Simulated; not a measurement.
Field gradients of BiBr₃ from run to run

Cell of run 1: a COD entry.

Space group C2/m (No. 12); a = 7.2490, b = 12.5280, c = 6.8490 Å, β = 110.68°.

```csv
site,Wyckoff,site symmetry,x,y,z
Bi,4g,2,0.5000,0.6750,0.0000
Br3,4i,m,0.2240,0.0000,0.2020
Br5,8j,1,0.7810,0.1810,0.2640
```

One atom of each set is listed; the run and its k-mesh use a cell of 8 atoms with edges of 7.24, 7.24, 6.85 Å.

Relaxed positions (PBE, cell held):

Bi (0.5000, 0.6663, 0.0000)
Br3 (0.2377, 0.0000, 0.2640)
Br5 (0.7558, 0.1714, 0.2547)

All runs are DFT with the program (plane waves and PAW, scalar-relativistic unless spin–orbit coupling is named, Γ-centred meshes, Fermi–Dirac smearing where given) in this cell.

Run 1: PBE, atoms as given; 420 eV, 6×6×5 k-points, smearing 0.01 eV.
Run 2: r2SCAN, atoms as given; 500 eV, 6×6×5 k-points, smearing 0.01 eV.
Run 3: PBE, atoms relaxed; 420 eV, 6×6×5 k-points, smearing 0.01 eV.
Run 4: r2SCAN, at the relaxed atoms; 500 eV, 6×6×5 k-points, smearing 0.01 eV.
Run 5: r2SCAN, atoms relaxed; 500 eV, 6×6×5 k-points, smearing 0.01 eV.

```
run   Bi V_zz (η)  Br3 V_zz (η)  Br5 V_zz (η)
  1  -4.39 (0.02)   22.8 (0.99)  -22.7 (0.08)
```

The results of the other runs, out of order. V_zz in 10²¹ V/m².

| result | Bi V_zz (η) | Br3 V_zz (η) | Br5 V_zz (η) |
| --- | --- | --- | --- |
| A | 1.81 (0.22) | -24.3 (0.08) | -24.4 (0.11) |
| B | -4.65 (0.20) | 22.5 (0.95) | -21.9 (0.09) |
| C | 1.34 (0.41) | -25.4 (0.03) | -25.6 (0.07) |
| D | 1.78 (0.36) | -24.6 (0.04) | -24.8 (0.08) |

(1) Which result belongs to which run?

## Answers

(1) A is run 5, B is run 2, C is run 3, D is run 4. Taken one at a time, the positions of the atoms (as given or relaxed) move the tensors on these sites by up to 14.53 (largest principal value of the change, on Br3), the functional (r2SCAN with its higher cutoff) by 0.81 (Br3). On some sites the largest principal value moves to another axis from run to run, and the sign of V_zz can flip with it.

Leaving out spin–orbit coupling shifts gradients on Bi by a few per cent, and by more where contributions nearly cancel. In runs 1, 2 the atoms aren't at the calculated equilibrium (largest force 1.3, 1.2 eV/Å).

Time and hardware: 5 timed runs behind this (inputs of 8 atoms) took 52 s to 7.5 min of wall time each (median 2 min), on one thread of Arm Neoverse V2. Launch command: `dft run input.yaml --threads 1 --pin off --max-ram 3072MiB --backend cpu --events-out ev --progress --plain --runs-dir out`. The hosts were shared, and the program was a development build.
